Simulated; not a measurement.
Here is a calculation.

File input.yaml:

```yaml
crystal:
  lattice:
    - [3.9156008045, 0.0, 0.0]
    - [-1.9578004022, 3.3910097678, 0.0]
    - [0.0, 0.0, 2.760496]
  atoms:
    - { symbol: As, position: [0.0, 0.0, 0.5] }
    - { symbol: Co, position: [0.3333333333, 0.6666666667, 0.5], spin: 2.0 }
    - { symbol: Co, position: [0.6666666667, 0.3333333333, 0.0], spin: 2.0 }
hamiltonian:
  xc: pbe
  pseudopotentials: { kind: paw }
magnetization:
  spin_polarized: true
kpoints:
  mp_grid: { grid: [8, 8, 10] }
scf:
  occupations: { method: gaussian, width: 0.02 }
output:
  forces: true
  stress: true
  eigenvalues: true
  write_density: true
  write_potential: true
  elf: true
  volumetric_format: npy
```

Potentials or basis: built-in PAW.

Command:

```sh
$ dft run input.yaml --threads 2 --pin off --max-ram 5632MiB --backend cpu --events-out ev --progress --plain --runs-dir out
```

Question: Predict the pressure.

Answer: -0.3 GPa.

Question: Predict the site moments.

Answer: As -0.02; Co +0.69, +1.07 μB.

Question: What does it give for the net moment?

Answer: 1.64 μB per cell.

Stress tensor (GPa, compression positive):
```
-0.01  0.00  0.00
 0.00 -0.01  0.00
 0.00  0.00 -0.95
```

Timing: the PBE single point behind this (3 atoms in its input) took 30 s (wall time) on 2 threads of Arm Neoverse V1, with a peak memory of 0.47 GiB. The host was shared, so the time is rough. The program was a development build.
